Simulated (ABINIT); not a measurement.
CdAu:

```
Au Cd
1.0
     3.32000    0.00000    0.00000
     0.00000    3.32000    0.00000
     0.00000    0.00000    3.32000
Au Cd
1 1
Direct
  0.00000 0.00000 0.00000
  0.50000 0.50000 0.50000
```

- Program: ABINIT 10.8.3 (patched build)
- Task: single point
- Functional: PBE
- Potentials or basis: JTH PAW PBE v2.0
- Cutoff: 599 eV
- k mesh: 8 × 8 × 8
- Occupations: fermi-dirac, width 0.05 eV
- Spin: no spin polarisation

On this cell: pressure 6.6 GPa; largest force zero by symmetry; band gap on the k mesh none (metal or under the smearing width).

The same run follows on a disturbed copy (atoms moved at random, drawn with an rms of 0.05 Å):

```xyz
2
Lattice="3.3200 0.0000 0.0000 0.0000 3.3200 0.0000 0.0000 0.0000 3.3200" Properties=species:S:1:pos:R:3 pbc="T T T"
Au    0.0511   -0.0115    0.0026
Cd    1.7141    1.7098    1.6586
```

Question: What does the disturbed cell give?

Answer: The energy (extrapolated to zero smearing) moves by +4.3 meV/atom; pressure 6.8 GPa; largest force 0.274 eV/Å; band gap on the k mesh none (metal or under the smearing width).

Forces on the atoms (eV/Å):
```
Au   0.014  0.273 -0.019
Cd  -0.014 -0.273  0.019
```

Stress tensor (GPa, compression positive):
```
 6.83  0.02  0.00
 0.02  6.66 -0.02
 0.00 -0.02  6.83
```

Run times: of two timed runs behind this (PBE single point; inputs of 2 atoms), the shorter took 33 s of wall time and the longer 4.5 min, on one thread of Arm Neoverse V2. Launch command: `abinit run.abi > log 2>&1`. The hosts were shared with other jobs, which can slow a run.
